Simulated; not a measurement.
The system is BaTiO3.

```
Ba Ti O
1.0
     3.99980    0.00000    0.00000
     0.00000    3.99980    0.00000
     0.00000    0.00000    4.01800
Ba Ti O
1 1 3
Direct
  0.00000 0.00000 0.00000
  0.50000 0.50000 0.49000
  0.00000 0.50000 0.51700
  0.50000 0.00000 0.51700
  0.50000 0.50000 0.01900
```

Program: an electronic-structure code. Alike in all runs: potentials or basis all-electron LAPW, scalar-relativistic; no spin polarisation; cell as given; k mesh 7 × 7 × 7; cutoff (eV) 400; smearing fermi-dirac 0.05 eV; basis error allowed 0.002 eV/atom.

Order these runs on this cell by their band gap on the k mesh, lowest first.
A. level PBEsol+U; U Ti d U = 6 eV
B. level PBEsol+U; U Ti d U = 8 eV
C. level r2SCAN
D. level PBEsol+U; U Ti d U = 2 eV

D (2.10 eV), C (2.28 eV), A (2.64 eV), B (2.99 eV).

Caveats: spin-orbit coupling is left out, which moves the levels of the heavy elements; the mesh misses the band edges, which the band path finds closer together; U is the effective U less J, on atomic orbitals that reach past the spheres (some runs).

Not every run made on this cell is shown here.

Cost: 4 timed runs behind this (inputs of 5 atoms) took 32 to 34 s of wall time each, on 4 threads of Arm Neoverse V2 or Intel Xeon Platinum 8259CL (Skylake/Cascade Lake). For example: r2SCAN band structure, 32 s. The hosts were shared with other jobs. The program was a development build.
